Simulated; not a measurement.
## Settings compared: TeI

Run with:

```bash
dft run input.yaml --threads 1 --pin off --max-ram 2560MiB --backend cpu --events-out ev --progress --plain --runs-dir out
```

Input:

```yaml
crystal:
  lattice:
    - [0.0, 4.193651, 0.0]
    - [7.712928, -2.096826, 0.0]
    - [-0.290136, 2.096826, -9.47004]
  atoms:
    - { symbol: I, position: [0.65374, 0.12497, 0.81749] }
    - { symbol: I, position: [0.34626, 0.87503, 0.18251] }
    - { symbol: Te, position: [0.92917, 0.69017, 0.83183] }
    - { symbol: Te, position: [0.07083, 0.30983, 0.16817] }
    - { symbol: I, position: [0.11073, 0.77307, 0.55161] }
    - { symbol: I, position: [0.88927, 0.22693, 0.44839] }
    - { symbol: Te, position: [0.30659, 0.42726, 0.81408] }
    - { symbol: Te, position: [0.69341, 0.57274, 0.18592] }
  symmetry: { tolerance: 0.0003 }
kpoints:
  mp_grid: { grid: [5, 5, 5], shift: [0, 0, 0] }
magnetization:
  spin_polarized: false
scf:
  occupations: { method: methfessel_paxton, width: 0.1769 }
hamiltonian:
  pseudopotentials: { kind: paw }
  xc: pbe
basis:
  ecutwfc: 420
output:
  forces: true
  stress: true
  eigenvalues: true
```

Origin of the cell: a database entry, scaled a little.

Output of this run (shortened):

```
Pseudopotentials: kind: paw
Pseudopotential: I, paw, valence charge 17, recommended cutoff 420 eV (normal), I.paw
Pseudopotential: Te, paw, valence charge 16, recommended cutoff 420 eV (normal), Te.paw
Functional definition: PBE
  exchange = pbe_x(kappa = kappa, mu = beta*pi^2/3)
  correlation = pbe_c(beta = beta)
Crystal: 8 atoms, lattice volume = 306.312 Å³
Basis set: ecut = 420 eV, 5965 PW (Γ), exchange–correlation on 60×108×144 points (8 copies of the dense FFT grid, shifted against one another)
Bands: 80, of which v1, the nominal top of the filled ones, is band 66 counted from 1 (65 counted from 0)
Symmetry: 4 space group operations
Space group: C2/m (ITA 12), of the structure as read, at distance tolerance 2.0e-3 Å
k-points: 39 of 125
[… 4 lines left out …]
Initial density: superposition of atomic densities (neutral atoms: chi_scale 0, normalization atom), corrected by the library's trained network
Functional: x = pbe(κ = 0.804, μ = 0.219515), c = pbe(β = 0.066725)
SCF iter   1: F=—  HF=-57971.926819 eV  Δρ=2.03e-3  dr2=2.88e-2  defer=4
SCF iter   2: F=—  HF=-57971.922891 eV  S|Δr|=    0.00e0  Δρ=9.79e-4  dr2=3.98e-3  defer=4
SCF iter   3: F=—  HF=-57971.922650 eV  S|Δr|=    0.00e0  Δρ=4.67e-4  dr2=7.40e-4
SCF iter   4: F=—  HF=-57971.922858 eV  S|Δr|=    0.00e0  Δρ=1.18e-4  dr2=5.55e-5
SCF iter   5: F=—  HF=-57971.922995 eV  S|Δr|=    0.00e0  Δρ=3.88e-5  dr2=8.57e-6
SCF iter   6: F=—  HF=-57971.923000 eV  S|Δr|=    0.00e0  Δρ=1.27e-5  dr2=7.32e-7
SCF iter   7: F=-57971.923001 eV  HF=-57971.923001 eV  S|Δr|=    0.00e0  Δρ=3.22e-6  dr2=4.00e-8
WARN: on these k-points the computed levels leave a gap of 0.6403 eV at the electron count, 3.6 widths of the methfessel_paxton smearing (0.1769 eV); against the step filling of these same ba […]
SCF 1 converged in 7 iterations: F = -57971.923001 eV  dr2 = 4.00e-8
SCF converged after 7 iterations
Stability not checked: this state was not tested for a lower state beside it, because cold or Methfessel-Paxton smearing, or corrected tetrahedra, fill the levels in a way that the test cannot read (fill_not_monotonic; […]
Free energy (F): -57971.923001 eV
Harris-Foulkes:  -57971.923001 eV  (|F-HF|=1.11e-8)
Internal energy: -57971.923802 eV  (E = F + TS)
E sigma→0 (E₀):  -57971.923201 eV
Entropy (-TS):   0.000801 eV (0.100 meV/atom)
Fermi energy:    6.888594 eV
--- Per-component energies (eV) ---
  E_band       = -2673.616509
  E_kinetic    = 1474.070617
  E_local      = -13775.513191  (includes V_loc(G=0)·N_el)
  E_nonlocal   = -1607.784695
  E_hartree    = 7669.926132
  E_xc         = -1007.394868
  E_vxc        = -927.745807  (∫ρ·V_xc dr)
  E_paw        = -37908.786153  (= ΣΔE_a)
  E_vpaw       = -3176.503537  (= ΣTr[D̂ρ^β])
  E_aug_tail   = -0.000732  (compensation charges beyond the density's cutoff)
  E_ewald      = -12816.440913
  E_smearing   = 0.000801  (= −TS)
  Σ components = -57971.923001   (vs F -57971.923001, Δ=0.00e0)
--- Forces (eV/Å), atoms counted from 1 ---
[… 3 lines left out …]
  atom   4  Te     0.059970    -0.000000     0.280453
  atom   5  I      0.072719    -0.000000     0.218006
  atom   6  I     -0.072719     0.000000    -0.218006
  atom   7  Te    -0.156873     0.000000    -0.096454
  atom   8  Te     0.156873    -0.000000     0.096454
  max |Σ_I F_I| component: 0.00e0 eV/Å
--- Stress (GPa, compression-positive) ---
        1.397279       0.000000      -0.184515
        0.000000       1.543616       0.000000
       -0.184515       0.000000       1.162117
  P = ⅓ Tr σ = 1.3677 GPa (13.677 kbar)
```

The same input was run again with these changes:

1. `basis.ecutwfc` 420 → "36.7 Ry"
2. `scf.occupations.method` methfessel_paxton → cold; `scf.occupations.width` 0.1769 → 0.3; `scf.mixing.preconditioner` default → kerker_dos
3. `crystal.symmetry` { tolerance: 0.0003 } → { detect: false }
4. `kpoints.mp_grid.grid` [5, 5, 5] → [5, 4, 6]; `scf.max_iter` default → 75

| run | end | SCF iterations | P (GPa) | max force component (eV/Å) | moment (μB) | ΔE(σ→0) (meV/atom) |
| --- | --- | --- | --- | --- | --- | --- |
| base | converged | 7 | 1.37 | 0.280 | – | 0 |
| 1 | converged | 7 | 1.37 | 0.280 | – | -0.89 |
| 2 | converged | 16 | 1.37 | 0.280 | – | 0.01 |
| 3 | converged | 7 | 1.37 | 0.280 | – | 0.00 |
| 4 | converged | 7 | 1.37 | 0.281 | – | 0.13 |

Energies are compared only where functional, datasets, charge and starting cell are the same.

Caveats of the base run: no spin-orbit coupling, though heavy elements are present; wide smearing.

Run 4: the k mesh keeps only part of the crystal's symmetry.

The base run took 38 s on 1 thread of Arm Neoverse V2 (shared host), peak memory 0.89 GiB, from the program's own first density.
